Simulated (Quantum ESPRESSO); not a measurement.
**CrN: changing the Hubbard U on Cr d**

The cell as given:

Symmetry: F-43m, No. 216, cubic system. The conventional cell has a = 4.400 Å, b = 4.400 Å, c = 4.400 Å, α = 90.00°, β = 90.00°, γ = 90.00°. Cr (site symmetry -43m) has 4 N at 1.91 Å as nearest neighbours. N (site symmetry -43m) has 4 Cr at 1.91 Å as nearest neighbours.

The cell comes from a database or a generator and needn't be the stable form of this composition.

Kept alike: task relaxation of cell and atoms; functional PBEsol; k mesh 10 × 10 × 10; occupations fermi-dirac, width 0.05 eV; collinear spin, ferromagnetic start. Program: Quantum ESPRESSO, GBRV 1.5 PBEsol, cutoff 612 eV. The mesh is that of the run's cell of 2 atoms. No spin-orbit coupling.

| run | volume (Å³/atom) | largest site moment (μB) |
| --- | --- | --- |
| A | 11.853 | 2.67 |
| B | 11.667 | 2.60 |
| C | 10.166 | 1.46 |
| D | 10.881 | 2.15 |
| E | 10.394 | 1.75 |
| F | 12.057 | 2.75 |
| G | 10.584 | 1.92 |

The relaxations keep at least the cell's symmetry (F-43m). For a metal such a mesh leaves the last digits unconverged. Relaxations stop with a little pressure left, so the last digits of a volume or edge aren't settled. Runs of this series that gave no sound value for these columns are left out. How U acts hangs on the program's projectors. The runs hold the magnetic state that their start led to, which needn't be the lowest. Site moments count inside each atom's sphere or projector.

The runs differ in the Hubbard U on Cr d alone: 0; 1; 2; 3; 4; 5; 6 eV. Which run is which?

Run A is 5 eV; run B is 4 eV; run C is 0 eV; run D is 3 eV; run E is 1 eV; run F is 6 eV; run G is 2 eV. The volume rises from 10.166 to 12.057 Å³/atom between 0 and 6 eV. The largest site moment rises from 1.46 to 2.75 μB between 0 and 6 eV. U favours whole occupations of the shell, which as a rule raises the local moment.

Wall times with 2 atoms in the input: PBEsol cell relaxation, 42 s; PBEsol+U cell relaxation (6 runs), 44 to 74 s each. They ran on 2 MPI ranks of Arm Neoverse V2. Launch command: `OMP_NUM_THREADS=1 mpirun -n 2 pw.x -nk 2 -in pw.in > pw.out`. The times give a sense of scale, and aren't a controlled comparison. The hosts were shared, so the times are rough. Quantum ESPRESSO was version 7.5.
